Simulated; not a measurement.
Input and command of a calculation (plane waves; scalar-relativistic PAW potentials unless the input names others):

```yaml
crystal:
  lattice:
    - [4.4807237543, 0.0, 0.0]
    - [-2.2403618771, 3.8804205985, 0.0]
    - [0.0, 0.0, 4.74571521]
  atoms:
    - { symbol: Sr, position: [0.0, 0.0, 0.0] }
    - { symbol: Al, position: [0.3333333333, 0.6666666667, 0.4630015513] }
    - { symbol: Al, position: [0.6666666667, 0.3333333333, 0.5369984487] }
    - { symbol: H, position: [0.3333333333, 0.6666666667, 0.1172701926] }
    - { symbol: H, position: [0.6666666667, 0.3333333333, 0.8827298074] }
basis:
  ecutwfc: 420
kpoints:
  mp_grid: { grid: [9, 9, 8] }
hamiltonian:
  xc: pbe
scf:
  occupations: { method: gaussian, width: 0.001 }
  lower_state_search: standard
output:
  forces: true
  eigenvalues: true
  stress: true
```

```bash
dft run input.yaml --threads 1 --pin off --max-ram 1331MiB --backend cpu --events-out ev --progress --plain --runs-dir out
```

Abridged log:
```
Basis set: ecut = 420 eV, 1629 PW (Γ), exchange–correlation on 60×60×64 points (8 copies of the dense FFT grid, shifted against one another)
Bands: 14, of which v1, the nominal top of the filled ones, is band 9 counted from 1 (8 counted from 0)
Symmetry: 12 space group operations
k-points: 81 of 648
SCF iter   1: F=—  HF=-4652.417582 eV  |F-HF|=—  |Δ(HF+E_count)|=         —  Δρ=1.73e-3  dr2=3.39e-3  ethr=1.77e-3  ⟨swp⟩=8.1  Hψ=9107  notcnv=0
SCF iter   2: F=—  HF=-4652.418135 eV  |F-HF|=—  |Δ(HF+E_count)|=   5.53e-4  Δρ=1.08e-3  dr2=1.37e-3  ethr=1.89e-5  ⟨swp⟩=2.7  Hψ=2829  notcnv=0  defer=74
SCF iter   3: F=—  HF=-4652.418107 eV  |F-HF|=—  |Δ(HF+E_count)|=   2.76e-5  Δρ=2.21e-4  dr2=8.54e-5  ethr=7.63e-6  ⟨swp⟩=2.8  Hψ=1715  notcnv=0  defer=82
SCF iter   4: F=—  HF=-4652.417852 eV  |F-HF|=—  |Δ(HF+E_count)|=   2.55e-4  Δρ=1.15e-4  dr2=1.83e-5  ethr=4.74e-7  ⟨swp⟩=3.2  Hψ=1910  notcnv=0  defer=82
SCF iter   5: F=—  HF=-4652.417849 eV  |F-HF|=—  |Δ(HF+E_count)|=   3.53e-6  Δρ=1.18e-5  dr2=1.25e-7  ethr=1.02e-7  ⟨swp⟩=3.2  Hψ=2014  notcnv=0  defer=82
SCF iter   6: F=-4652.417849 eV  HF=-4652.417849 eV  |F-HF|=1.62e-8  |Δ(HF+E_count)|=   9.20e-8  Δρ=4.95e-6  dr2=2.55e-8  ethr=5.56e-10  ⟨swp⟩=9.5  Hψ=5860  notcnv=0
SCF 1 converged in 6 iterations: F = -4652.417849 eV  dr2 = 2.55e-8
SCF converged after 6 iterations
Free energy (F): -4652.417849 eV
Harris-Foulkes:  -4652.417849 eV  (|F-HF|=1.62e-8)
Internal energy: -4652.417849 eV  (E = F + TS)
E sigma→0 (E₀):  -4652.417849 eV
Fermi energy:    6.484021 eV
--- Forces (eV/Å), atoms counted from 1 ---
  atom   1  Sr     0.00000000     0.00000000     0.00000000
  atom   2  Al     0.00000000     0.00000000     0.44100218
  atom   3  Al     0.00000000     0.00000000    -0.44100218
  atom   4  H      0.00000000     0.00000000    -0.66032051
  atom   5  H      0.00000000     0.00000000     0.66032051
--- Stress (GPa, compression-positive) ---
        1.568946       0.000000       0.000000
        0.000000       1.568946       0.000000
        0.000000       0.000000       3.885995
  P = ⅓ Tr σ = 2.3413 GPa (23.413 kbar)
```

Apart from outputs and empty bands, the input differs from a reference run on usual settings in scf.lower_state_search: not typed → "standard"; scf.occupations.width: 0.1 → 0.001. The reference, at the same geometry (not necessarily relaxed), gave pressure 2.33 GPa, largest force 0.661 eV/Å, no gap on the mesh. This run converged in 6 SCF iterations (reference: 6) with an energy at zero smearing 0.04 meV/atom below the reference's, pressure 2.34 GPa, largest force 0.660 eV/Å, no gap on the mesh. Its k mesh, for so narrow a smearing in a metal, is looser than usual, yet energy, pressure and forces hardly moved.

Timing: of two timed runs behind this (inputs of 5 atoms), the shorter needed 6.8 s of wall time and the longer 8.4 s, on one thread (processor not recorded). Of these: PBE single point, 8.4 s. The program was a development build.
